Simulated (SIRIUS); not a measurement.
AlP under changes of volume

One of the cells (20.246 Å³/atom); the others are scaled copies at fixed shape and fractional positions:

```
P Al
1.0
     0.00000    2.72550    2.72550
     2.72550    0.00000    2.72550
     2.72550    2.72550    0.00000
P Al
1 1
Direct
  0.75000 0.75000 0.75000
  0.00000 0.00000 0.00000
```

* Program: SIRIUS 7.12.0
* Functional: RPBE
* Potentials or basis: all-electron FP-LAPW
* Cutoff: 179 eV
* Basis: apw+lo standard
* k mesh: 8 × 8 × 8
* Occupations: fermi-dirac, width 0.05 eV
* Spin: no spin polarisation

```csv
volume (Å³/atom),energy over the lowest point (meV/atom),gap on the mesh (eV)
19.031,?,?
19.436,45.77,1.56
19.841,26.79,1.61
20.246,13.23,1.65
20.651,4.55,1.70
21.056,0.30,1.73
21.461,0.00,1.77
```

**Question.** What does the run at 19.031 Å³/atom give?

**Answer.** Energy over the lowest point 70.67 meV/atom; gap on the mesh 1.52 eV.

Worked out: A Birch-Murnaghan fit of order 3 (a polynomial in V^(-2/3)) to the other rows has its minimum at 21.29 Å³/atom with B0 = V·E''(V) = 78 GPa and B' = 4.4. It gives 70.78 meV/atom at 19.031 Å³/atom, against the run's 70.67. A straight line through the other rows of the gap, of slope 2.11 eV per unit of ln V, extrapolates to 1.52 eV, against the run's 1.52.

Energies are extrapolated to zero smearing.

A mesh can miss the band edges.

Run times: 7 timed runs behind this (RPBE equation of state; inputs of 2 atoms) took 27 to 31 s of wall time each (median 29 s), on one thread of Arm Neoverse V2. The hosts were shared with other jobs.
